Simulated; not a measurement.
Crystal: AlAs.

```
As Al
1.0
     0.00000    2.64846    2.64846
     2.64846    0.00000    2.64846
     2.64846    2.64846    0.00000
As Al
1 1
Direct
  0.00000 0.00000 0.00000
  0.50000 0.50000 0.50000
```

Measurements of this composition are mostly on another form, of space group No. 216.

Program: an electronic-structure code. Alike in all runs: task band structure; potentials or basis all-electron LAPW, scalar-relativistic; no spin polarisation; cell as given; k mesh 9 × 9 × 9; cutoff (eV) 208; smearing fermi-dirac 0.05 eV; basis error allowed 0.001 eV/atom.

**Question.** Order these runs on this cell by their pressure, lowest first.
A. level LDA
B. level PBEsol
C. level PBE

**Answer.** A (-4.2 GPa), B (-2.4 GPa), C (0.2 GPa).

Cost: 3 timed runs behind this (inputs of 2 atoms) needed 8.7 to 9.6 s of wall time each, on one thread of Arm Neoverse V1. The hosts were shared, and the program was a development build.
